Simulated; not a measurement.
The system is LuNiC2.

```
Lu Ni C
1.0
     3.44770    0.00000    0.00000
     0.00000    2.22836    2.95700
     0.00000   -2.22836    2.95700
Lu Ni C
1 1 2
Direct
  0.00000 0.99823 0.99823
  0.50000 0.38891 0.38891
  0.50000 0.54479 0.85307
  0.50000 0.85307 0.54479
```

The cell is a database's computed one.

* Program: an electronic-structure code
* Task: relaxation of cell and atoms
* Functional: LDA
* Potentials or basis: built-in PAW
* Cutoff: 420 eV (not typed: the program's choice for these potentials)
* k mesh: 8 × 8 × 8
* Occupations: fermi-dirac, width 0.05 eV
* Spin: collinear spin, ferromagnetic start
* Starting moments: [0.0, 1.0, 0.0, 0.0] μB

At the start: volume 11.36 Å³/atom.

Problem. Where does the relaxation end?

Solution. It ends after 9 steps and the volume is 10.86 Å³/atom (-4.4 %); space group Amm2 (No. 38, to 0.05 Å); moment 0.00 μB per cell.

Step by step:
```
step  energy change (eV)  largest force (eV/Å)  volume (Å³)
   1              0.0000                0.1076        45.44
   2             -0.0275                0.1528        42.65
   3             -0.0528                0.0357        43.52
   4             -0.0534                0.0238        43.50
   5             -0.0535                0.0076        43.49
   6             -0.0535                0.0005        43.49
   7             -0.0498                0.0009        43.49
   8             -0.0499                0.0004        43.46
   9             -0.0498                0.0004        43.46
```

Final structure:
```cif
data_structure
_symmetry_space_group_name_H-M 'P 1'
_symmetry_Int_Tables_number 1
_cell_length_a 3.3775
_cell_length_b 3.6549
_cell_length_c 3.6549
_cell_angle_alpha 74.402
_cell_angle_beta 90.000
_cell_angle_gamma 90.000
_cell_volume 43.46
loop_
_atom_site_label
_atom_site_type_symbol
_atom_site_fract_x
_atom_site_fract_y
_atom_site_fract_z
_atom_site_occupancy
Lu1 Lu 0.00000 0.99851 0.99851 1
Ni1 Ni 0.50000 0.38842 0.38842 1
C1 C 0.50000 0.54423 0.85384 1
C2 C 0.50000 0.85384 0.54423 1
```

Caveat: the plane-wave basis is chosen anew once the cell has moved, so the energies of steps on either side of that aren't comparable; the pressure holds a Pulay correction of +0.4 GPa for the finite cutoff; the PAW data sets come from PBE, with cores solved anew for the run's functional, which leaves a small shift of forces and pressure; the starting moments weren't kept.

Cost: the LDA cell relaxation behind this (4 atoms in its input) took 3.6 min (wall time) on 2 threads of Arm Neoverse V1, with a peak memory of 0.58 GiB. The command was `dft run input.yaml --threads 2 --pin off --max-ram 5632MiB --backend cpu --events-out ev --progress --plain --runs-dir out`. The host was shared, so the time is rough. The program was a development build.
